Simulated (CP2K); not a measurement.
SiO2:

```xyz
9
Lattice="4.9166 0.0000 0.0000 -2.4583 4.2579 0.0000 0.0000 0.0000 5.4316" Properties=species:S:1:pos:R:3 pbc="T T T"
Si    2.3049    0.0000    3.6211
Si    1.3058    2.2618    0.0000
Si   -1.1524    1.9961    1.8105
O     3.2409    0.6154    2.4561
O     2.7632    2.4989    0.6455
O     1.3708    1.1435    4.2666
O     0.3049    1.7589    1.1650
O     0.7826    3.6424    4.7861
O    -1.0875    3.1144    2.9756
```

The cell comes from a database or a generator and needn't be the stable form of this composition.

- Program: CP2K 2026.2
- Task: single point
- Functional: PBE
- Potentials or basis: POTENTIAL_UZH Si GTH-PBE-q4, O GTH-PBE-q6; TZVP-MOLOPT-PBE-GTH basis
- Density cutoff: 8163 eV
- k mesh: 6 × 6 × 5
- Occupations: fermi-dirac, width 0.05 eV
- Spin: no spin polarisation

On this cell: pressure 5.0 GPa; largest force 0.268 eV/Å; band gap on the k mesh 5.90 eV, indirect (least direct gap 6.22 eV).

The same run follows on a disturbed copy (atoms moved at random, drawn with an rms of 0.05 Å):

```
Si O
1.0
     4.91656    0.00000    0.00000
    -2.45828    4.25786    0.00000
     0.00000    0.00000    5.43163
Si O
3 6
Cartesian
  2.2732 0.0035 3.5760
  1.3486 2.2648 0.0472
  -1.1602 1.9657 1.7911
  3.2293 0.6210 2.4692
  2.8115 2.4870 0.6761
  1.3606 1.0984 4.2637
  0.3253 1.7765 1.1695
  0.7752 3.6944 4.7693
  -1.0632 3.1614 3.0314
```

**Question.** What changes?

**Answer.** The energy moves by +77.8 meV/atom; pressure 6.8 GPa; largest force 6.632 eV/Å; band gap on the k mesh 5.57 eV, indirect (least direct gap 5.78 eV).

Forces on the atoms (eV/Å):
```
Si   2.442  1.352  2.785
Si  -1.165  0.836 -3.349
Si   1.991  1.040  3.029
O    0.933  0.326 -1.133
O   -1.391  1.041 -1.747
O   -0.866  2.467  1.682
O   -0.372 -0.426  0.868
O    1.325 -1.794  1.316
O   -2.878 -4.822 -3.529
```

Stress tensor (GPa, compression positive):
```
11.26  3.99  1.21
 3.99  3.86 -2.02
 1.21 -2.02  5.15
```

Caveats: an odd mesh through Γ misses points on the zone boundary, where band edges often lie; the basis of atomic orbitals isn't converged, which shifts pressures, moduli and gaps.

Of two timed runs behind this (PBE single point; inputs of 9 atoms), the shorter took 78 s of wall time and the longer 1.9 min, on one thread of Arm Neoverse V2. Launch command: `OMP_NUM_THREADS=1 cp2k.psmp -i sio2_scf.inp -o sio2_scf.out`. The hosts were shared with other jobs.
